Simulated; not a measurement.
CH3NH2 on a (110) slab of InSb (F-43m (No. 216)), 3 planes, outer planes InSb (top) and InSb (bottom), 1 a cell of 62.3 Å², relaxed and still whole (its atoms last):

```yaml
crystal:
  lattice:
    - [9.38309, 0.00000, 0.00000]
    - [0.00000, 6.63485, 0.00000]
    - [0.00000, 0.00000, 24.90605]
  atoms:
    - { symbol: In, position: [0.25000, 0.50000, 0.32121] }
    - { symbol: In, position: [0.75000, 0.50000, 0.32121] }
    - { symbol: Sb, position: [0.50000, 0.25000, 0.32121] }
    - { symbol: Sb, position: [0.00000, 0.25000, 0.32121] }
    - { symbol: In, position: [0.50146, 0.06799, 0.42583] }
    - { symbol: In, position: [0.00091, 0.06764, 0.42575] }
    - { symbol: Sb, position: [0.75102, 0.81685, 0.40370] }
    - { symbol: Sb, position: [0.25118, 0.81299, 0.40654] }
    - { symbol: In, position: [0.75161, 0.52395, 0.49026] }
    - { symbol: In, position: [0.25147, 0.49001, 0.48429] }
    - { symbol: Sb, position: [0.99949, 0.29596, 0.52369] }
    - { symbol: Sb, position: [0.50349, 0.29654, 0.52379] }
    - { symbol: C, position: [0.75720, 0.72610, 0.61413] }
    - { symbol: N, position: [0.75286, 0.78907, 0.55725] }
    - { symbol: H, position: [0.85367, 0.63644, 0.62100] }
    - { symbol: H, position: [0.66449, 0.63078, 0.62267] }
    - { symbol: H, position: [0.75706, 0.85527, 0.64177] }
    - { symbol: H, position: [0.83837, 0.88038, 0.54874] }
    - { symbol: H, position: [0.66465, 0.87692, 0.55022] }
```

Level of theory: DFT PBE, scalar-relativistic, plane waves, PAW. Plane waves to 420 eV, a k mesh through Γ of 2×3×1 on the computed 19-atom cell and Gaussian smearing (0.10 eV); no spin polarisation. A dipole correction removes the field between periodic images along c.

It binds with 0.81 eV a molecule against the clean slab and the free molecule (no zero-point or thermal terms); its shortest contact is N–In 2.42 Å. Take first-order desorption with no barrier to adsorption, no reaction on the face and an assumed prefactor of 10^13 s⁻¹.

Q: How long does a molecule stay at 400 K?

A: τ = ν⁻¹·exp(E/k_BT) with k_BT = 0.0345 eV: E/k_BT = 23.5, so τ ≈ 2×10^-3 s. At about one hit a site a second (10⁻⁶ mbar) the coverage is near τ × 1 s⁻¹, so a layer needs roughly 6×10^-4 mbar.

Q: Where does its peak lie in a desorption experiment heated at 5 K/s?

A: The peak obeys E/(k_B·T_p²) = (ν/β)·exp(−E/k_BT_p). Solving gives T_p ≈ 307 K (E/k_BT_p = 30.6). An error of 0.1 eV in E moves it by about 38 K, and larger molecules have larger prefactors, which lowers it.

Q: Is this physisorption or chemisorption?

A: The tightest contact, N–In 2.42 Å, is 1.14 times the sum of covalent radii, and deformation and lateral interaction add up to +0.08 eV. This is chemisorption.

The clean reference is an ideal cut relaxed in this small cell. Real faces with dangling bonds reconstruct or are passivated, and a lower clean face would weaken the binding, shorten τ and lower T_p.

The molecule may also break up before it leaves, which wasn't tried.

This functional has no dispersion correction, so weak binding is underestimated.

Wall time of the runs, where recorded: PBE single point (3 runs, 7 to 19 atoms), 4.7 to 32 s each on 4 threads; PBE cell relaxation (2 atoms), 53 s on one thread; PBE relaxation (5 runs, 7 to 19 atoms), 15 s to 37 min each on 4 threads. They ran on Arm Neoverse V1 or Arm Neoverse V2. Launch command of the longest: `dft run input.yaml --threads 4 --pin off --max-ram 10240MiB --backend cpu --events-out ev --progress --plain --runs-dir out`. Each time covers all that its run computed. The hosts were shared with other jobs. The program was a development build.
